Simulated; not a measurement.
**MnCuO2 (P-1): equation of state**

One table from this session's results is given with a row withheld; the runs are named, their logs left out.

Computed with an electronic-structure code (DFT PBE+U (U_eff = 3.9 eV on Mn 3d, 4 eV on Cu 3d), scalar-relativistic, plane waves, PAW, unless a step's input says otherwise).

## The starting structure

Symmetry: P-1, No. 2, triclinic system. Conventional cell: a = 2.930 Å, b = 3.226 Å, c = 5.938 Å, α = 101.65°, β = 90.21°, γ = 116.72°. Mn (site symmetry -1) has 4 O at 1.95 to 1.96 Å as nearest neighbours. Cu (site symmetry -1) has 2 O at 1.87 Å as nearest neighbours. Around O (site symmetry 1) lie 1 Cu at 1.87 Å and 2 Mn at 1.95 to 1.96 Å.

As a file:

```cif
data_structure
_symmetry_space_group_name_H-M 'P 1'
_symmetry_Int_Tables_number 1
_cell_length_a 3.2387
_cell_length_b 5.2430
_cell_length_c 6.1592
_cell_angle_alpha 70.364
_cell_angle_beta 83.603
_cell_angle_gamma 83.851
_cell_volume 97.62
loop_
_atom_site_label
_atom_site_type_symbol
_atom_site_fract_x
_atom_site_fract_y
_atom_site_fract_z
_atom_site_occupancy
Mn1 Mn 0.00000 0.00000 0.00000 1
Cu1 Cu 0.50000 0.00000 0.50000 1
O1 O 0.48268 0.88708 0.82222 1
O2 O 0.51732 0.11292 0.17778 1
Mn2 Mn 0.50000 0.50000 0.00000 1
Cu2 Cu 0.00000 0.50000 0.50000 1
O3 O 0.98268 0.38708 0.82222 1
O4 O 0.01732 0.61292 0.17778 1
```

An earlier run at PBE+U (U_eff = 3.9 eV on Mn 3d, 4 eV on Cu 3d) left this cell at 12.203 Å³/atom and -0.01 GPa (8×6×4 mesh). The large moments point both ways and cancel.

Volume factors to run: 0.980, 1.020, 0.960, 1.040.

Set-up of the first run:

File input.yaml:

```yaml
crystal:
  lattice:
    - [2.8652886347, -1.4623982965, 0.0252515534]
    - [2.8504274199, 4.3583053504, 0.0328229359]
    - [1.4591650951, 1.4589011175, 5.7594364138]
  atoms:
    - { symbol: Mn, position: [0.0, 0.0, 0.0], spin: 3.76 }
    - { symbol: Cu, position: [0.5, 0.0, 0.5], spin: -0.05 }
    - { symbol: O, position: [0.482683106, -0.1129235915, 0.8222224093] }
    - { symbol: O, position: [0.517316894, 0.1129235915, 0.1777775907] }
    - { symbol: Mn, position: [0.5, 0.5, 0.0], spin: -3.76 }
    - { symbol: Cu, position: [1.0, 0.5, 0.5], spin: 0.05 }
    - { symbol: O, position: [0.9826831064, 0.3870764075, 0.8222224096] }
    - { symbol: O, position: [1.0173168936, 0.6129235925, 0.1777775904] }
basis:
  ecutwfc: 420
  ecutrho_ratio: 4
kpoints:
  mp_grid: { grid: [8, 6, 4] }
hamiltonian:
  xc: pbe
  hubbard:
    sites:
      - { species: Mn, l: d, u_eff: 3.9, starting_ns: start.occupation_matrices }
      - { species: Cu, l: d, u_eff: 4.0, starting_ns: start.occupation_matrices }
    ns_hold: { iters: 6 }
scf:
  occupations: { method: gaussian, width: 0.05 }
  lower_state_search: "off"
output:
  forces: true
  stress: true
  eigenvalues: true
  populations: true
magnetization:
  spin_polarized: true
relax:
  f_tol: 0.01
  max_steps: 40
  cell: { stress_tol: 0.1, fix: [volume] }
```

The open shells start from the occupation matrices of the run at the neighbouring geometry (file start.occupation_matrices).

Run with:

```
dft run input.yaml --threads 4 --pin off --max-ram 10240MiB --backend cpu --events-out ev --progress --plain --runs-dir out
```

Among the steps run: Scaling the volume by 0.980; Volume × 1.020; Volume × 0.960; Scaling the volume by 1.040.

One of the session's tables, all rows but one given; the rest of the session is left out.

It belongs to the step «The fit». 

| volume (Å³/atom) | energy (meV/atom) | pressure (GPa) | gap (eV) | moment of atom 1 (μB) |
| --- | --- | --- | --- | --- |
| 11.714 | 5.98 | 4.14 | 1.07 | 3.38 |
| 11.958 | 1.43 | 1.94 | 1.09 | 3.40 |
| 12.203 | 0.00 | -0.01 | 1.10 | 3.41 |
| 12.447 | ? | ? | ? | ? |
| 12.691 | 4.81 | -3.03 | 1.15 | 3.44 |

Estimate the missing values for volume (Å³/atom) = 12.447.

Worked estimate for «energy (meV/atom)». A straight line through the neighbours (12.203, 0.00) and (12.691, 4.81) gives 0.00 + (4.81 − 0.00) × (12.447 − 12.203) / (12.691 − 12.203) = 2.40; a parabola fitted to 3 rows on both sides gives 1.13.

**Answer.** energy (meV/atom): 1.28; pressure (GPa): -1.67; gap (eV): 1.13; moment of atom 1 (μB): 3.43. In «energy (meV/atom)» the line misses by +1.12 and the parabola by -0.15.

To keep in mind: Warnings in the runs' records: anti translation declined, symmetry narrowed by occupation matrices, stability check not made.

Timing: 5 of the runs behind this (inputs of 8 atoms) needed 2.2 to 3 min of wall time each (median 2.6 min), on 4 threads of Arm Neoverse V1. The hosts were shared, so the times are rough. The program was a development build.
